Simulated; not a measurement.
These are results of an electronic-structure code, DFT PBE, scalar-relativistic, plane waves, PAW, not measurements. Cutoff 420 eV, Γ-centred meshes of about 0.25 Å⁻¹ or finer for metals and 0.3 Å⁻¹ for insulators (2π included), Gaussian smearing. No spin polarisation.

Temperature and zero-point effects are left out.

Two forms of ZrAs2 were relaxed alike.

A. Space group I4/mmm (No. 139), tetragonal, a = 3.571 Å, c = 8.741 Å. Around Zr lie 10 As at 2.88–2.99 Å and 4 Zr at 3.57 Å; As is surrounded by 1 As at 2.77 Å, 5 Zr at 2.88–2.99 Å, 4 As at 2.99 Å and 4 As at 3.57 Å.

B. Space group P6_3/mmc (No. 194), hexagonal, a = 4.953 Å, c = 5.430 Å. Around Zr lie 5 As at 2.72–2.86 Å and 6 As at 3.17 Å; As on a site of symmetry -6m2 is surrounded by 5 Zr at 2.72–2.86 Å and 6 As at 3.17 Å; As on a site of symmetry -3m has 2 As at 2.72 Å, 6 As at 3.17 Å and 6 Zr at 3.17 Å.

Task: Which form is favoured at zero pressure, and by what margin per atom?

Result: A is lower, by 212 meV/atom. A has space group I4/mmm (No. 139), 18.6 Å³/atom and no gap on its mesh; B has the Ni2In type, space group P6_3/mmc (No. 194), 19.2 Å³/atom and no gap. Counting As atoms around Zr (those within 1.25 times the shortest such distance or 1.15 times the sum of covalent radii; a plus sign parts nearer from farther groups), A has Zr 10 and B has Zr 5+6. The denser one is the lower, and pressure would at first widen the difference. Both come from trial cells of a structure search. A cell as deposited in COD, relaxed alike to Pnma, lies 123 meV/atom below the lower of the two.

Trial moments fell under 0.15 μB along the way in I4/mmm and P6_3/mmc; another start might hold them. Cells relaxed within their symmetry can be saddle points.

Wall times, where recorded: PBE single point (2 runs, 3 to 6 atoms), 11 to 28 s each; PBE cell relaxation (3 runs, 3 to 12 atoms), 64 s to 16 min each. They ran on one thread of Arm Neoverse V1. Launch command: `dft run input.yaml --threads 1 --pin off --max-ram 2560MiB --backend cpu --events-out ev --progress --plain --runs-dir out`. Each time covers all that its run computed. The hosts were shared with other jobs. The program was a development build.
